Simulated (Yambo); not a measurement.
# MoP (P-6m2) in Yambo: a series of runs

The runs below take MoP through G0W0 quasiparticle levels, Hartree-Fock levels, optical spectrum, with LDA.

All numbers are computed with Yambo 5.3.0; they aren't measurements. Logs are shortened: lines on timing, memory, paths and dates and some standing lists are left out, and cuts for length are marked.

### Step 1. The crystal as given

Symmetry: P-6m2, No. 187, hexagonal system. The conventional cell has a = 3.223 Å, b = 3.223 Å, c = 3.191 Å, α = 90.00°, β = 90.00°, γ = 120.00°. Mo (site symmetry -6m2) is surrounded by 6 P at 2.45 Å. Around P (site symmetry -6m2) lie 6 Mo at 2.45 Å.

### Step 2. G0W0 quasiparticle levels, LDA

g0w00.in reads:

```
gw0
dyson
el_el_corr
rim_cut
HF_and_locXC
ppa
em1d
RandQpts= 1000000
RandGvec= 50 RL
EXXRLvcs= 80 Ry
VXCRLvcs= 80 Ry
Chimod= "HARTREE"
% BndsRnXp
 1 | 130 |
%
NGsBlkXp= 15 Ry
% LongDrXp
 1 | 1 | 1 |
%
PPAPntXp= 27.21138 eV
% GbndRnge
 1 | 130 |
%
GTermKind= "BG"
DysSolver= "n"
ExtendOut
% QPkrange
 1 | 1 | 9 | 13 |
 5 | 5 | 9 | 13 |
 9 | 9 | 9 | 13 |
%
```

scf.in reads:

```
&CONTROL
  calculation = 'scf'
  prefix = 'pwscf'
  outdir = './tmp'
  pseudo_dir = './pseudo'
/
&SYSTEM
  ibrav = 0
  nat = 2
  ntyp = 2
  ecutwfc = 80
  nbnd = 16
  occupations = 'smearing'
  smearing = 'fd'
  degauss = 0.00367493
  force_symmorphic = .true.
/
&ELECTRONS
  conv_thr = 4d-10
  electron_maxstep = 120
  mixing_beta = 0.5
/
ATOMIC_SPECIES
Mo    95.9500 Mo.upf
P     30.9738 P.upf
CELL_PARAMETERS bohr
   6.0905872997    0.0000000000    0.0000000000
  -3.0452936498    5.2746033255    0.0000000000
   0.0000000000    0.0000000000    6.0301160637
ATOMIC_POSITIONS bohr
Mo     0.0000000000    0.0000000000    0.0000000000
P     -0.0000000003    3.5164022172    3.0150580318
K_POINTS automatic
12 12 8 0 0 0
```

nscf.in reads:

```
&CONTROL
  calculation = 'nscf'
  prefix = 'pwscf'
  outdir = './tmp'
  pseudo_dir = './pseudo'
/
&SYSTEM
  ibrav = 0
  nat = 2
  ntyp = 2
  ecutwfc = 80
  nbnd = 130
  occupations = 'smearing'
  smearing = 'fd'
  degauss = 0.00367493
  force_symmorphic = .true.
/
&ELECTRONS
  conv_thr = 1d-08
  diago_full_acc = .true.
  diago_thr_init = 1d-06
/
ATOMIC_SPECIES
Mo    95.9500 Mo.upf
P     30.9738 P.upf
CELL_PARAMETERS bohr
   6.0905872997    0.0000000000    0.0000000000
  -3.0452936498    5.2746033255    0.0000000000
   0.0000000000    0.0000000000    6.0301160637
ATOMIC_POSITIONS bohr
Mo     0.0000000000    0.0000000000    0.0000000000
P     -0.0000000003    3.5164022172    3.0150580318
K_POINTS automatic
3 3 4 0 0 0
```

Potentials or basis: PseudoDojo 0.4.1 SR LDA standard.

Run with:

```console
> OMP_NUM_THREADS=1 pw.x -in scf.in > scf.out
> OMP_NUM_THREADS=1 pw.x -in nscf.in > nscf.out
> cd tmp/pwscf.save; p2y; mv SAVE ../..; cd ../..
> OMP_NUM_THREADS=1 yambo
> OMP_NUM_THREADS=1 yambo -F g0w00.in -J g0w00 -C g0w00_out
```

Yambo's report:

```text
[... sections 02.01 to 02.04 as in the set-up run ...]

  [02.05] Energies & Occupations
  ==============================

  [X] === General ===
  [X] Electronic Temperature                        :  0.258606E-1   300.100    [eV K]
  [X] Bosonic    Temperature                        :  0.258606E-1   300.100    [eV K]
  [X] Finite Temperature mode                       : yes
  [X] El. density                                   :  0.66187E+24 [cm-3]
  [X] Fermi Level                                   :  17.15789 [eV]

  [X] === Gaps and Widths ===
  [X] Conduction Band Min                           :  17.15789 [eV]
  [X] Valence Band Max                              :  17.15789 [eV]
  [X] Filled Bands                                  :   9
  [X] Metallic Bands                                :  10  11
  [X] Empty Bands                                   :   12  130

  [X] === Metallic Characters ===
  [X] N of el / N of met el                         :  19.00000   1.20039
  [X] Average metallic occ.                         :  0.150049

  [WARNING] [X] Metallic system

 [03] Transferred momenta grid and indexing
 ==========================================

 IBZ Q-points                                      :   9
 BZ  Q-points                                      :   36

 K/Q-points units:
 rlu = crystal or reduced units; cc = cartesian coordinates; iku = interal k-units

 Q [1]          [rlu]:  0.000000  0.000000  0.000000
 Q [2]          [rlu]:  0.000000  0.000000  0.250000
 Q [3]          [rlu]:  0.000000  0.000000 -0.500000
 Q [4]          [rlu]:  0.33733E-16  0.33333       0.0000
 Q [5]          [rlu]:  0.33733E-16  0.33333      0.25000
 Q [6]          [rlu]:  0.33733E-16  0.33333     -0.50000
 Q [7]          [rlu]:  0.333333  0.333333  0.000000
 Q [8]          [rlu]:  0.333333  0.333333  0.250000
 Q [9]          [rlu]:  0.333333  0.333333 -0.500000

 [04] Coloumb potential Random Integration (RIM)
 ===============================================

  [04.01] RIM initialization
  ==========================

  * Diagonal components only detected *

  8 x (sBL volume)        :  0.284546 [a.u.]
  sBZ random points       :  1000000
  Points outside the sBZ  :   7980387
  RL volume               :  1.280457 [a.u.]
  Integrated volume       :  1.283604 [a.u.]

  [04.02] RIM integrals
  =====================

[... 171 lines left out ...]

  [WARNING] [Hartree-Fock] Metallic system

 [08] Dyson equation: Newton solver
 ==================================

 [WARNING] Response block size in GW reduced to 211     RL (7723    mHa)

  [08.01] G0W0 (W PPA)
  ====================

  [  GW  ] Bands range     :    1  130
  [GW/PPA] G damping       :  0.100000 [eV]

  QP @ state[ 1 ] K range:  1  1
  QP @ state[ 1 ] b range:   9  13
  QP @ state[ 2 ] K range:   5   5
  QP @ state[ 2 ] b range:   9  13
  QP @ state[ 3 ] K range:   9   9
  QP @ state[ 3 ] b range:   9  13
[... 23 lines left out ...]
   :: Time ordering fails/rest    :  0.500705
   :: Mean rel dev of PP cond     :  0.378782
   Current Q-pt index             :   7
   :: PP condition fails/total    :  0.368051
   :: Time ordering fails/rest    :  0.500160
   :: Mean rel dev of PP cond     :  0.368125
   Current Q-pt index             :   8
   :: PP condition fails/total    :  0.382920
   :: Time ordering fails/rest    :  0.500055
   :: Mean rel dev of PP cond     :  0.383018
   Current Q-pt index             :   9
   :: PP condition fails/total    :  0.369174
   :: Time ordering fails/rest    :  0.499911
   :: Mean rel dev of PP cond     :  0.369260

  [08.02] QP properties and I/O
  =============================

  Legend (energies in eV)
  - B  : Band       - Eo  : bare energy
  - E  : QP energy  - Z   : Renormalization factor
  - So : Sc(Eo)     - S   : Sc(E)
  - dSp: Sc derivative precision

  - lXC: Local XC (Slater exchange(X)+Perdew & Wang(C))
  -nlXC: non-Local XC (Hartree-Fock)

  QP [eV] @ K [1] (iku):  0.000000  0.000000  0.000000
   B=9 Eo= -0.72 E= -1.19 E-Eo= -0.47 Re(Z)=0.79 Im(Z)=-0.111708E-2 nlXC= -14.6619 lXC= -13.2229 So= 0.843271
   B=10 Eo=  0.26 E=  0.45 E-Eo=  0.19 Re(Z)=0.77 Im(Z)=-0.122504E-2 nlXC= -15.4890 lXC= -18.4696 So= -2.72980
   B=11 Eo=  0.26 E=  0.45 E-Eo=  0.19 Re(Z)=0.77 Im(Z)=-0.122502E-2 nlXC= -15.4890 lXC= -18.4696 So= -2.72970
   B=12 Eo=  4.09 E=  3.80 E-Eo= -0.29 Re(Z)=0.91 Im(Z)= -0.18240 nlXC= -9.89736 lXC=-14.93488 So= -5.34614
   B=13 Eo=  4.09 E=  3.80 E-Eo= -0.29 Re(Z)=0.91 Im(Z)= -0.18240 nlXC= -9.89733 lXC=-14.93488 So= -5.34388
[... 8 lines left out ...]
  QP [eV] @ K [9] (iku):  0.333333  0.500000 -0.500000
   B=9 Eo= -1.35 E= -1.40 E-Eo= -0.06 Re(Z)=0.78 Im(Z)=-0.127018E-2 nlXC= -16.3072 lXC= -15.3430 So= 0.892825
   B=10 Eo=  1.49 E=  1.70 E-Eo=  0.22 Re(Z)=0.76 Im(Z)=-0.134465E-2 nlXC= -12.7186 lXC= -18.6350 So= -5.63010
   B=11 Eo=  3.26 E=  3.36 E-Eo=  0.09 Re(Z)=0.77 Im(Z)=-0.112070E-2 nlXC= -13.0160 lXC= -18.4576 So= -5.31758
   B=12 Eo=  4.19 E=  4.27 E-Eo=  0.08 Re(Z)=0.78 Im(Z)=  0.75980 nlXC=-12.41963 lXC=-18.25021 So= -5.87651
   B=13 Eo=  4.19 E=  4.30 E-Eo=  0.11 Re(Z)=0.76 Im(Z)= -0.03339 nlXC= -7.79973 lXC=-13.55960 So= -5.61232

  [WR./g0w00//ndb.QP]-------------------------------------------------------------
   Lattice constants                                :  6.090587  5.274603  6.030116
   Coulomb cutoff potential                         : none
   Electronic Temperature                           :  300.1000 [K]
   Bosonic    Temperature                           :  300.1000 [K]
   Green`s function   energies                      : Slater exchange(X)+Perdew & Wang(C)
   wavefunctions                                    : Slater exchange(X)+Perdew & Wang(C)
   PPA    diel. fun.  energies                      : Slater exchange(X)+Perdew & Wang(C)
   wavefunctions                                    : Slater exchange(X)+Perdew & Wang(C)
   QP tot states                                    :  15
   GW solver                                        : Newton
   GW approximation                                 : PPA
   PPA imaginary Energy                             :  27.21138 ev
   RIM G`s                                          :   59
   RIM random pts                                   :  1000000
   dS/dw steps                                      :  2
   dS/dw step                                       :  0.100000 ev
   X G`s                                            :  211 used
   X G`s                                            :  211 disk
   X bands                                          :    1  130
   X poles                                          :  100.0000 o/o
   X e/h E range                                    : -1.000000 -1.000000 ev
   X Hxc Kernel                                     : HARTREE
   X BZ energy Double Grid                          : no
   X Optical Averaged directions                    : none
   Sc/G bands                                       :    1  130
   Sc/G damping                                     :  0.100000 ev
   Sc bands terminator                              : yes
   Sc terminator kind                               : BG
   Sc Terminator pole                               :  40.81708
   Sx RL components                                 :  2399

   QP @ state[ 1 ] K range                          :  1  1
   QP @ state[ 1 ] b range                          :   9  13
   QP @ state[ 2 ] K range                          :   5   5
   QP @ state[ 2 ] b range                          :   9  13
   QP @ state[ 3 ] K range                          :   9   9
   QP @ state[ 3 ] b range                          :   9  13
   GF energies kind                                 : Slater exchange(X)+Perdew & Wang(C)
   GF WF`s kind                                     : Slater exchange(X)+Perdew & Wang(C)
   Xs energies kind                                 : Slater exchange(X)+Perdew & Wang(C)
   Xs WF`s kind                                     : Slater exchange(X)+Perdew & Wang(C)
```

r_setup:

```text
[02] CORE Variables Setup
 =========================

  [02.01] Unit cells
  ==================

  Cell kind             :  HCP
  Atoms in the cell     :  Mo  P
  number of Mo atoms    :  1
  number of P  atoms    :  1
[... 245 lines left out ...]

  [03.01] X indexes
  =================

   [03.01.01] Sigma indexes
   ========================

   [WR./SAVE//ndb.kindx]-----------------------------------------------------------
    Fragmentation                                    : no
    Polarization last K ( bz)                        :   36
    Polarization last K (ibz)                        :   9
    QP states                                        :   1   9
    X grid is uniform                                : yes
    Grids (string)                                   :  X S
    Grids (int-vector)                               :  1  0  0  1
```

It took 4.5 min on 1 thread of Intel Xeon 6975P-C (Granite Rapids), shared host; peak memory 0.39 GiB.

Results:

```yaml
Band_gap_on_the_k_mesh_mean-field_level: none (metal or under the smearing width)
```

Quasiparticle terms (eV):
```tsv
k point	band	Kohn-Sham level	Vxc	Σx	Σc	Z	result
(0.000, 0.000, 0.000)	9	-0.72	-13.22	-14.66	0.84	0.79	-1.19
(0.000, 0.000, 0.000)	10	0.26	-18.47	-15.49	-2.73	0.77	0.45
(0.000, 0.000, 0.000)	11	0.26	-18.47	-15.49	-2.73	0.77	0.45
(0.000, 0.000, 0.000)	12	4.09	-14.93	-9.90	-5.35	0.91	3.80
(0.000, 0.000, 0.000)	13	4.09	-14.93	-9.90	-5.34	0.91	3.80
(0.000, 0.333, 0.250)	9	-2.34	-15.12	-16.28	1.10	0.78	-2.39
(0.000, 0.333, 0.250)	10	0.01	-17.54	-15.16	-2.23	0.77	0.12
(0.000, 0.333, 0.250)	11	1.35	-16.36	-11.62	-4.71	0.78	1.37
(0.000, 0.333, 0.250)	12	3.62	-17.03	-11.58	-5.43	0.77	3.64
(0.000, 0.333, 0.250)	13	4.17	-16.70	-11.39	-5.43	0.75	4.08
(0.333, 0.333, -0.500)	9	-1.35	-15.34	-16.31	0.89	0.78	-1.40
(0.333, 0.333, -0.500)	10	1.49	-18.64	-12.72	-5.63	0.76	1.70
(0.333, 0.333, -0.500)	11	3.26	-18.46	-13.02	-5.32	0.77	3.36
(0.333, 0.333, -0.500)	12	4.19	-18.25	-12.42	-5.88	0.78	4.27
(0.333, 0.333, -0.500)	13	4.19	-13.56	-7.80	-5.61	0.76	4.30
```

Caveat: the k mesh is coarse (spacing up to 0.75 Å⁻¹), so the values aren't converged; the plasmon-pole model is rough for a metal; the ground state has no gap, which makes the many-body step unreliable; this version prints the column dSc/dw multiplied by 27.2; the terminator is approximate in this version, by hundredths of an eV.

### Step 3. Hartree-Fock levels, LDA

hf2.in reads:

```
rim_cut
HF_and_locXC
RandQpts= 1000000
RandGvec= 50 RL
EXXRLvcs= 80 Ry
VXCRLvcs= 80 Ry
% QPkrange
 1 | 9 | 9 | 13 |
%
```

scf.in is that of step 2.

nscf.in is that of step 2.

Potentials or basis: PseudoDojo 0.4.1 SR LDA standard.

Run with:

```console
> OMP_NUM_THREADS=1 pw.x -in scf.in > scf.out
> OMP_NUM_THREADS=1 pw.x -in nscf.in > nscf.out
> cd tmp/pwscf.save; p2y; mv SAVE ../..; cd ../..
> OMP_NUM_THREADS=1 yambo
> mkdir -p hf2; ln -s $PWD/g0w00/ndb.RIM hf2/
> OMP_NUM_THREADS=1 yambo -F hf2.in -J hf2 -C hf2_out
```

Yambo's report:

```text
[... sections 02.01 to 02.04 as in the set-up run ...]

  [02.05] Energies & Occupations
  ==============================

  [X] === General ===
  [X] Electronic Temperature                        :  0.258606E-1   300.100    [eV K]
  [X] Bosonic    Temperature                        :  0.258606E-1   300.100    [eV K]
  [X] Finite Temperature mode                       : yes
  [X] El. density                                   :  0.66187E+24 [cm-3]
  [X] Fermi Level                                   :  17.15789 [eV]

  [X] === Gaps and Widths ===
  [X] Conduction Band Min                           :  17.15789 [eV]
  [X] Valence Band Max                              :  17.15789 [eV]
  [X] Filled Bands                                  :   9
  [X] Metallic Bands                                :  10  11
  [X] Empty Bands                                   :   12  130

  [X] === Metallic Characters ===
[... 72 lines left out ...]
 <9|nlXC|9> = -14.66186  0.23369E-16 <9|lXC|9> = -13.22292  0.000000
 <10|nlXC|10> = -15.48904  0.25024E-16 <10|lXC|10> = -18.46958  0.000000
 <11|nlXC|11> = -15.48900 -0.16497E-16 <11|lXC|11> = -18.46958  0.000000
 <12|nlXC|12> = -9.897360  0.37696E-17 <12|lXC|12> = -14.93488  0.000000
 <13|nlXC|13> = -9.897331 -0.29154E-17 <13|lXC|13> = -14.93488  0.000000
[... 50 lines left out ...]
  Corrections @ K [9] :  [eV]
 <9|nlXC|9> = -16.30723  0.21255E-16 <9|lXC|9> = -15.34296 -0.18882E-15
 <10|nlXC|10> = -12.71857 -0.38360E-18 <10|lXC|10> = -18.63502 -0.94408E-16
 <11|nlXC|11> = -13.01602  0.64142E-18 <11|lXC|11> = -18.45759  0.94408E-16
 <12|nlXC|12> = -12.41963  0.32602E-17 <12|lXC|12> = -18.25021 -0.70806E-16
 <13|nlXC|13> = -7.799728 -0.47577E-17 <13|lXC|13> = -13.55960  0.000000

  [05.01] Hartree-Fock occupations report
  =======================================

  [Hartree-Fock] === General ===
  [Hartree-Fock] Electronic Temperature             :  0.258606E-1   300.100    [eV K]
  [Hartree-Fock] Bosonic    Temperature             :  0.258606E-1   300.100    [eV K]
  [Hartree-Fock] Finite Temperature mode            : yes
  [Hartree-Fock] El. density                        :  0.66187E+24 [cm-3]
  [Hartree-Fock] Fermi Level                        :  17.15789 [eV]

  [Hartree-Fock] === Gaps and Widths ===
  [Hartree-Fock] Conduction Band Min                :  17.15789 [eV]
  [Hartree-Fock] Valence Band Max                   :  17.15789 [eV]
  [Hartree-Fock] Filled Bands                       :   9
  [Hartree-Fock] Metallic Bands                     :  10  11
  [Hartree-Fock] Empty Bands                        :   12  130

  [Hartree-Fock] === Metallic Characters ===
  [Hartree-Fock] N of el / N of met el              :  19.00000   1.20039
  [Hartree-Fock] Average metallic occ.              :  0.150049

  [WARNING] [Hartree-Fock] Metallic system
```

Wall time 32 s (1 thread of Intel Xeon 6975P-C (Granite Rapids), shared host); peak memory 0.24 GiB.

What came out:

* Band gap on the k mesh, mean-field level: none (metal or under the smearing width)

Quasiparticle terms (eV):
```csv
k point,band,Kohn-Sham level,Vxc,Σx,Σc,Z,result
"(0.000, 0.000, 0.000)",9,-0.72,-13.22,-14.66,-,-,-2.16
"(0.000, 0.000, 0.000)",10,0.26,-18.47,-15.49,-,-,3.24
"(0.000, 0.000, 0.000)",11,0.26,-18.47,-15.49,-,-,3.24
"(0.000, 0.000, 0.000)",12,4.09,-14.93,-9.90,-,-,9.13
"(0.000, 0.000, 0.000)",13,4.09,-14.93,-9.90,-,-,9.13
"(0.000, 0.000, 0.250)",9,-1.23,-17.03,-17.57,-,-,-1.77
"(0.000, 0.000, 0.250)",10,-1.23,-17.03,-17.57,-,-,-1.77
"(0.000, 0.000, 0.250)",11,-0.36,-15.80,-15.24,-,-,0.20
"(0.000, 0.000, 0.250)",12,4.23,-15.12,-9.75,-,-,9.60
"(0.000, 0.000, 0.250)",13,4.23,-15.12,-9.75,-,-,9.60
"(0.000, 0.000, -0.500)",9,-1.71,-16.70,-17.20,-,-,-2.22
"(0.000, 0.000, -0.500)",10,-1.71,-16.70,-17.20,-,-,-2.22
"(0.000, 0.000, -0.500)",11,1.27,-18.09,-12.98,-,-,6.38
"(0.000, 0.000, -0.500)",12,2.92,-13.61,-9.07,-,-,7.46
"(0.000, 0.000, -0.500)",13,2.92,-13.61,-9.07,-,-,7.46
"(0.000, 0.333, 0.000)",9,-1.90,-14.52,-16.00,-,-,-3.38
"(0.000, 0.333, 0.000)",10,-0.28,-17.99,-18.20,-,-,-0.48
"(0.000, 0.333, 0.000)",11,1.59,-16.14,-11.24,-,-,6.49
"(0.000, 0.333, 0.000)",12,2.18,-16.62,-11.91,-,-,6.89
"(0.000, 0.333, 0.000)",13,4.02,-15.54,-10.69,-,-,8.87
```

Caveat: the k mesh is coarse (spacing up to 0.75 Å⁻¹), so the values aren't converged; the ground state has no gap, which makes the many-body step unreliable.

(Part 1 of 2 ends here.)
